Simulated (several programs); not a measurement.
BP (P6_3mc) from semi-empirical methods to plane-wave DFT

BP (P6_3mc) from a database structure, relaxed with r2SCAN in the unnamed code, was computed with several methods. The symmetry is P6_3mc (No. 186, hexagonal); conventional cell a = 3.191 Å, c = 5.295 Å, 11.67 Å³ an atom. Around B lie 4 P at 1.96–1.98 Å; around P lie 4 B at 1.96–1.98 Å. Calculated for a static, non-magnetic cell.

```xyz
4
Lattice="3.1908 0.0000 0.0000 -1.5954 2.7633 0.0000 0.0000 0.0000 5.2954" Properties=species:S:1:pos:R:3 pbc="T T T"
B     1.5954    0.9211    2.6500
B     0.0000    1.8422    0.0023
P     1.5954    0.9211    4.6312
P     0.0000    1.8422    1.9835
```

Gaps and times are for a single point on this cell; volume and bulk modulus come from each method's own relaxation or energy curve at fixed shape, which is too stiff where a cell has free coordinates or axes. Times are rough, from shared hosts (Arm Neoverse N1; Arm Neoverse V1; Arm Neoverse V2), and each method has its own mesh and cell size. A double dagger marks a value from a curve with shape and coordinates held. A star marks a curve whose lowest point is an end point. PM6 (MOPAC), PM7 (MOPAC), GFN1-xTB (tblite), GFN2-xTB (tblite) treat a cluster of cells at its zone centre, which samples few k points: where these miss a band edge, the gap comes out too large for that reason alone. Gaps from k meshes are read at a limited set of points (mesh, symmetry points, PBE's band edges), so each method's own least gap may be somewhat smaller. xTB and the PM methods were fitted mostly to molecules, and can miss a solid's gap by electronvolts. Minimal bases can be far off for gaps. Times of the plane-wave ladder aren't listed, since it ran on unlike processors and cards. GLLB-SC's gap includes the derivative discontinuity. G0W0 is at finite bands, cutoff and mesh. d marks a direct gap, i an indirect one (no mark: not told apart), a dash a value that wasn't computed or didn't pass its checks.

| method | kind | gap (eV) | own volume (Å³/atom) | bulk modulus (GPa) | atoms computed | processor time |
| --- | --- | --- | --- | --- | --- | --- |
| PBEsol | semilocal | – | 11.54 | – | 4 | – |
| light PBE (260 eV and a coarse mesh) | light plane-wave | 1.03 i | – | – | 4 | 1 s |
| GFN1-xTB (tblite) | tight binding | 2.65 | 12.07‡ | 163‡ | cluster | – |
| PBE | semilocal | 1.04 i | 11.76 | 163‡ | 4 | – |
| GFN2-xTB (tblite) | tight binding | 2.04 | 12.02‡ | 155‡ | cluster | – |
| PBE/SZV (CP2K) | small basis | 4.27 d | 12.73*‡ | 155*‡ | 4 | – |
| LDA | semilocal | 0.92 i | 11.32 | – | 4 | – |
| PM7 (MOPAC) | semi-empirical | 5.67 | – | – | cluster | – |
| PBE/single zeta (GPAW) | small basis | 3.40 i | – | – | 4 | – |
| r2SCAN | semilocal | 1.19 i | 11.67 | 170‡ | 4 | – |
| PM6 (MOPAC) | semi-empirical | 7.64 | – | – | cluster | – |
| PBE/DZVP (CP2K) | small basis | 1.10 i | 11.78‡ | 161‡ | 4 | – |
| GLLB-SC (GPAW) | model potential | 1.62 | – | – | 4 | – |
| LC-ωPBE | hybrid | 6.09 i | – | – | 4 | – |
| PBE0 | hybrid | 2.39 i | – | – | 4 | – |
| HSE06 | hybrid | 1.70 i | 11.58 | – | 4 | – |
| r2SCAN0 | hybrid | 2.46 i | – | – | 4 | – |
| DDH-PBE0 | hybrid | 1.62 i | – | – | 4 | – |
| G0W0@LDA (140 eV screening cutoff) | many-body | 1.58 | – | – | 4 | – |
| G0W0@HSE06 (140 eV screening cutoff) | many-body | 1.90 | – | – | 4 | – |
| G0W0@r2SCAN (210 eV screening cutoff) | many-body | 1.81 | – | – | 4 | – |
| G0W0@PBE (220 eV screening cutoff) | many-body | 1.70 | – | – | 4 | – |

Against HSE06 (1.70 eV) and with closed or daggered gaps left aside, the nearest gap at the points sampled is that of G0W0@PBE (220 eV screening cutoff) (0.00 eV) and the farthest that of PM6 (MOPAC) (+5.94 eV). HSE06 is only a yardstick of convenience, and nearness to it can be luck.

Volumes against r2SCAN's: PBEsol -1.1 %, PBE +0.7 %, LDA -3.0 %, HSE06 -0.8 %.
